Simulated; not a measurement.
# Y2C, a database entry at a rescaled volume

```yaml
crystal:
  lattice:
    - [1.84015, 3.18724, 0.00000]
    - [-1.84015, 3.18724, 0.00000]
    - [0.00000, -2.12482, 6.07963]
  atoms:
    - { symbol: C, position: [0.00000, 0.00000, 0.00000] }
    - { symbol: Y, position: [0.25793, 0.25793, 0.77379] }
    - { symbol: Y, position: [0.74207, 0.74207, 0.22621] }
```

Single point with r2SCAN, no spin polarisation. Cutoff 500 eV, PAW datasets, 8×8×8 Γ-centred k mesh, gaussian filling (width 0.0143 eV).

(1) What do density and ELF say about some of the short contacts?

(2) Where is the largest force?

(3) Is the cell too large or too small?

(4) Is there a gap?

Origin: a database entry at a rescaled volume. Caveats: many states at the Fermi level without spin polarisation, so a magnetic state may lie lower.

Answers

(1) C–Y at 2.53 Å: least valence density 0.32 e/Å³ and ELF 0.20 there. Both are smooth PAW fields, read partly inside the augmentation spheres.

(2) The largest is on Y2 (and as large on other atoms): 0.62 eV/Å, components (0.00, 0.00, 0.62). It makes 57° with the line to a nearest neighbour, C1 at 2.53 Å.

(3) The pressure is -3.2 GPa (compression positive), so with the atoms held at these fractions the cell would first shrink. The principal stresses -3.6, -3.6, -2.3 GPa differ, so its shape would change too.

(4) It is a metal, with about 1.9 states/eV a cell as the mean within 0.25 eV of the Fermi level, mostly Y d (75 %).

The run behind this (3 atoms in its input) took 65 s (wall time) on one thread (processor not recorded). The command was `dft run input.yaml --threads 1 --pin off --max-ram 2560MiB --backend cpu --events-out ev --progress --plain --runs-dir out`. The program was a development build.
